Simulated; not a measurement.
LaSi3Ir:

```
CELL_PARAMETERS angstrom
-2.13900 2.13900 4.91500
2.13900 -2.13900 4.91500
2.13900 2.13900 -4.91500
ATOMIC_POSITIONS crystal
Ir 0.65530 0.65530 0.00000
La 0.00000 0.00000 0.00000
Si 0.41120 0.41120 0.00000
Si 0.26150 0.76150 0.50000
Si 0.76150 0.26150 0.50000
```

```yaml
Program: an electronic-structure code
Task: relaxation of cell and atoms
Functional: PBE
Dispersion: D3(BJ)
Potentials_or_basis: built-in PAW
Cutoff: "420 eV (not typed: the program's choice for these potentials)"
k_mesh: 7 × 7 × 7
Occupations: fermi-dirac, width 0.05 eV
Spin: no spin polarisation
```

At the start: volume 17.99 Å³/atom.

How do energy, volume and symmetry change on relaxing?

It ends after 6 steps and the volume is 17.67 Å³/atom (-1.8 %); space group I4mm (No. 107, to 0.05 Å).

The path:
| step | energy change (eV) | largest force (eV/Å) | volume (Å³) |
| --- | --- | --- | --- |
| 1 | 0.0000 | 0.4256 | 89.95 |
| 2 | -0.0169 | 0.2207 | 87.88 |
| 3 | -0.0204 | 0.0615 | 88.26 |
| 4 | -0.0208 | 0.0305 | 88.39 |
| 5 | -0.0209 | 0.0018 | 88.33 |
| 6 | -0.0206 | 0.0018 | 88.33 |

Final structure:
```
CELL_PARAMETERS angstrom
-2.12247 2.12247 4.90182
2.12247 -2.12247 4.90182
2.12247 2.12247 -4.90182
ATOMIC_POSITIONS crystal
Ir 0.65271 0.65271 0.00000
La 0.99924 0.99924 0.00000
Si 0.41081 0.41081 0.00000
Si 0.26337 0.76337 0.50000
Si 0.76337 0.26337 0.50000
```

Caveat: the plane-wave basis is chosen anew once the cell has moved, so the energies of steps on either side of that aren't comparable; pairwise dispersion overbinds metals, which lowers pressure and volume.

Run time: the PBE+D3(BJ) cell relaxation behind this (5 atoms in its input) took 66 s of wall time on 2 threads of Arm Neoverse N1, with a peak memory of 0.42 GiB. Launch command: `dft run input.yaml --threads 2 --pin off --max-ram 5632MiB --backend cpu --events-out ev --progress --plain --runs-dir out`. The host was shared with other jobs. The program was a development build.
